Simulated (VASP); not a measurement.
Crystal: MgAu.

```
Mg Au
1.0
     3.30552    0.00000    0.00000
     0.00000    3.30552    0.00000
     0.00000    0.00000    3.30552
Mg Au
1 1
Cartesian
  1.6528 1.6528 1.6528
  0.0000 0.0000 0.0000
```

* Program: VASP 6.6.1
* Task: relaxation of cell and atoms
* Functional: PBEsol
* Potentials or basis: VASP PAW PBE potentials, release 64 (Mg, Au)
* Cutoff: 600 eV
* k mesh: 14 × 14 × 14
* Occupations: gaussian, width 0.1 eV
* Spin: no spin polarisation

At the start: pressure -3.8 GPa; volume 18.06 Å³/atom.

Problem. Where does the relaxation end?

Solution. Over 3 steps the energy falls by 9.9 meV/atom and the volume is 17.26 Å³/atom (-4.4 %); space group Pm-3m (No. 221, to 0.05 Å).

Step by step:
| step | energy change (eV) | largest force (eV/Å) | pressure (GPa) | volume (Å³) |
| --- | --- | --- | --- | --- |
| 1 | 0.0000 | 0.0000 | -3.80 | 36.12 |
| 2 | -0.0166 | 0.0000 | 1.72 | 33.92 |
| 3 | -0.0198 | 0.0000 | 0.01 | 34.52 |

Final structure:
```
Mg Au
1.0
     3.25612    0.00000    0.00000
     0.00000    3.25612    0.00000
     0.00000    0.00000    3.25612
Mg Au
1 1
Direct
  0.50000 0.50000 0.50000
  0.00000 0.00000 0.00000
```

Caveat: the PAW data sets were made with another functional, which shifts forces and pressure a little.

The PBEsol cell relaxation behind this (2 atoms in its input) took 50 s (wall time) on one MPI rank of AMD EPYC 9R45 (Zen 5). The command was `mpirun -np 1 vasp_std > vasp.out`. The host was shared, so the time is rough.
